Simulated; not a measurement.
Relaxed bulk LiNbO$_{2}$:

```yaml
crystal:
  lattice:
    - [2.89216, 0.00000, 0.00000]
    - [-1.44608, 2.50469, 0.00000]
    - [0.00000, 0.00000, 10.39254]
  atoms:
    - { symbol: Li, position: [0.00000, 0.00000, 0.00000] }
    - { symbol: Li, position: [0.00000, 0.00000, 0.50000] }
    - { symbol: Nb, position: [0.33333, 0.66667, 0.75000] }
    - { symbol: Nb, position: [0.66667, 0.33333, 0.25000] }
    - { symbol: O, position: [0.33333, 0.66667, 0.12338] }
    - { symbol: O, position: [0.66667, 0.33333, 0.62338] }
    - { symbol: O, position: [0.33333, 0.66667, 0.37662] }
    - { symbol: O, position: [0.66667, 0.33333, 0.87662] }
```

Miller indices refer to the conventional cell of P6_3/mmc (No. 194), a = 2.892 Å, b = 2.892 Å, c = 10.393 Å, α = 90.00°, β = 90.00°, γ = 120.00°. The bulk's gap is 1.66 eV.

The (001) slab of 16 planes, 19.5 Å thick with 15 Å of vacuum as cut; outer planes Li (top) and O (bottom).

Method: DFT PBEsol, scalar-relativistic, plane waves, PAW. Cutoff 420 eV; k points 9×9×1 on the computed 16-atom cell (Γ-centred); Gaussian smearing, width 0.05 eV; no spin polarisation. The cell repeats along c with a dipole correction in the vacuum.

With the atoms at the bulk's places:

| Property | Result |
| --- | --- |
| Surface energy (mean of both faces) | 2.45 J/m² |
| Gap of the slab on the mesh | none (metal or semimetal) |
| Work function | 3.97 eV (top), 7.89 eV (bottom) |
| Dipole of the slab along +c, per cell | 0.16 e·Å |

(1) What changes when all atoms relax within this surface cell and its symmetry?

The gap is read on a mesh, which can miss the band edges, so it can be too wide. Spin polarisation was left out, and a magnetic state may lie lower. Gaps are read on the k points sampled, so a band crossing between them can be missed.

## Answers

(1) The energy falls by 0.367 J/m² a face, and the largest move is 0.14 Å.

```yaml
Surface_energy_mean_of_both_faces: 2.09 J/m²
Gap_of_the_slab_on_the_mesh: 0.07 eV
Dipole_of_the_slab_along_+c_per_cell: 0.11 e·Å
```

| plane (bottom to top) | atoms | spacing to next, bulk (Å) | relaxed (Å) | change (%) |
| --- | --- | --- | --- | --- |
| 1 | O | 1.316 | 1.152 | -12.4 |
| 2 | Nb | 1.316 | 1.335 | +1.4 |
| 3 | O | 1.282 | 1.233 | -3.8 |
| 4 | Li | 1.282 | 1.346 | +5.0 |
| 5 | O | 1.316 | 1.303 | -1.0 |
| 6 | Nb | 1.316 | 1.328 | +0.9 |
| 7 | O | 1.282 | 1.222 | -4.7 |
| 8 | Li | 1.282 | 1.344 | +4.8 |
| 9 | O | 1.316 | 1.304 | -0.9 |
| 10 | Nb | 1.316 | 1.329 | +1.0 |
| 11 | O | 1.282 | 1.222 | -4.7 |
| 12 | Li | 1.282 | 1.345 | +4.9 |
| 13 | O | 1.316 | 1.310 | -0.5 |
| 14 | Nb | 1.316 | 1.361 | +3.4 |
| 15 | O | 1.282 | 1.129 | -11.9 |
| 16 | Li |  |  |  |

Wall time of the runs, where recorded: PBEsol cell relaxation (8 atoms), 8 s on 4 threads; PBEsol single point (2 runs, 8 to 16 atoms), 3.9 to 71 s each on 2 to 4 threads; PBEsol relaxation (16 atoms), 1.8 min on 2 threads. They ran on various AMD EPYC, Arm Neoverse and Intel Xeon processors. Launch command of the longest: `dft run input.yaml --threads 2 --pin off --max-ram 5120MiB --backend cpu --events-out ev --progress --plain --runs-dir out`. Each time covers all that its run computed. The hosts were shared with other jobs. The program was a development build.
